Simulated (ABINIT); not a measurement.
A run of ABINIT 10.8.3 (patched build) is set up as follows.

run.abi

```
# Pseudopotentials
pp_dirpath "./"
pseudos "Au.upf, In.upf"

# Structure
acell 4.5976082913 4.5976082913 4.5976082913 Angstrom
rprim
     0.0000000000     0.7071067812     0.7071067812
     0.7071067812     0.0000000000     0.7071067812
     0.7071067812     0.7071067812     0.0000000000
ntypat 2
znucl 79 49
natom 3
typat 1 2 2
xred
     0.0000000000     0.0000000000     0.0000000000
     0.7500000000     0.7500000000     0.7500000000
     0.2500000000     0.2500000000     0.2500000000

# Plane-wave basis
ecut 952.398519 eV

# k points
kptopt 1
ngkpt 5 5 5
nshiftk 1
shiftk 0.0 0.0 0.0

# Exchange and correlation
ixc 7

# Bands and occupations
nband 27
occopt 3
tsmear 0.05 eV

# SCF cycle
nstep 100
tolvrs 1.0e-10

# Output
iomode 3
prtwf 0
prtden 0
prteig 0
prtebands 0
enunit 1
```

Potentials or basis: PseudoDojo NC SR LDA v0.4.1 standard.

Launch:

```sh
$ mpirun --bind-to none -np 4 abinit run.abi > log 2>&1
```

(1) Estimate the band gap on the k mesh.

(2) Estimate the pressure.

Answers

(1) none (metal or under the smearing width).

(2) -1.2 GPa.

A run of the LDA single point behind this (3 atoms in its input) took 19 s on 4 MPI ranks of Arm Neoverse V2. The host was shared with other jobs, which can slow a run.
